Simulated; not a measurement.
**ScAl: response to uniaxial strain along c**

The task here is to estimate one member of a computed series from the others.

Computed with an electronic-structure code (DFT PBEsol, scalar-relativistic, plane waves, PAW, unless a step's input says otherwise).

2 further runs of the same task are left out: 2 set aside as unsound or not needed.

## The system as given

The structure is cubic, space group Pm-3m (No. 221). The conventional cell has a = 3.344 Å, b = 3.344 Å, c = 3.344 Å, α = 90.00°, β = 90.00°, γ = 90.00°. Around Sc (site symmetry m-3m) lie 8 Al at 2.90 Å. Al (site symmetry m-3m) has 8 Sc at 2.90 Å as nearest neighbours.

Coordinates:

```
CELL_PARAMETERS angstrom
3.34440 0.00000 0.00000
0.00000 3.34440 0.00000
0.00000 0.00000 3.34440
ATOMIC_POSITIONS crystal
Sc 0.50000 0.50000 0.50000
Al 0.00000 0.00000 0.00000
```

It goes back to an entry of the Materials Project, which need not be the stable form.

This cell was relaxed beforehand with the same method: volume 18.70 Å³/atom, gap on the mesh none (metal).

The unstrained cell was computed beforehand with the same settings: E(σ→0) = -2636.8503 eV for 2 atoms, gap none (metal).

Set-up of the first run:

Input file input.yaml:

```yaml
crystal:
  lattice:
    - [3.361125914, 0.0, 0.0]
    - [0.0, 3.361125914, 0.0]
    - [0.0, 0.0, 3.2775158166]
  atoms:
    - { symbol: Sc, position: [0.5, 0.5, 0.5] }
    - { symbol: Al, position: [0.0, 0.0, 0.0] }
basis:
  ecutwfc: 420
kpoints:
  mp_grid: { grid: [16, 16, 16] }
hamiltonian:
  xc: pbesol
scf:
  occupations: { method: gaussian, width: 0.1 }
output:
  forces: true
  stress: true
  eigenvalues: true
relax:
  adjacent_minimum: "off"
  f_tol: 0.008
  max_steps: 40
  cell: { stress_tol: 0.015, fix: [c, angles] }
```

Run with:

```console
> dft run input.yaml --threads 1 --pin off --max-ram 2560MiB --backend cpu --events-out ev --progress --plain --runs-dir out
```

Among the steps run: Strain -2.0 %; Strain +2.0 %; The cell strained by -4.0 %; Strain +4.0 %; At -6.0 %; At +6.0 %.

One of the session's tables, all rows but one given; the rest of the session is left out.

Lengths are those of the vectors of the cell that was run; stresses in GPa:

```
strain (%)  ΔE (meV/atom)  a (Å)  b (Å)  c (Å)
      -6.0           10.6  3.432  3.432  3.144
      -4.0            4.4  3.402  3.402  3.211
      -2.0              ?      ?      ?      ?
      +0.0            0.0  3.344  3.344  3.344
      +2.0            0.8  3.317  3.317  3.411
      +4.0            2.6  3.288  3.288  3.478
      +6.0            4.9  3.259  3.259  3.545
```

Estimate the missing values for strain (%) = -2.0.

Worked estimate for «ΔE (meV/atom)». A straight line through the neighbours (-4.0, 4.4) and (0.0, 0.0) gives 4.4 + (0.0 − 4.4) × (-2.0 + 4.0) / (0.0 + 4.0) = 2.2; a parabola fitted to 4 rows on both sides gives 1.0.

As computed: ΔE (meV/atom): 1.0; a (Å): 3.373; b (Å): 3.373; c (Å): 3.278. In «ΔE (meV/atom)» the line misses by +1.2 and the parabola by 0.0.

ΔE is over the unstrained cell. Stress in GPa, positive in compression, on the Cartesian axes of the input. 

Wall time of the runs with 2 atoms in the input, where recorded: PBEsol single point, 3 s on one thread of Intel Xeon Platinum 8375C (Ice Lake); PBEsol cell relaxation (6 runs), 32 to 55 s each on one thread of Arm Neoverse V2. The times give a sense of scale, and aren't a controlled comparison. The hosts were shared with other jobs. The program was a development build.
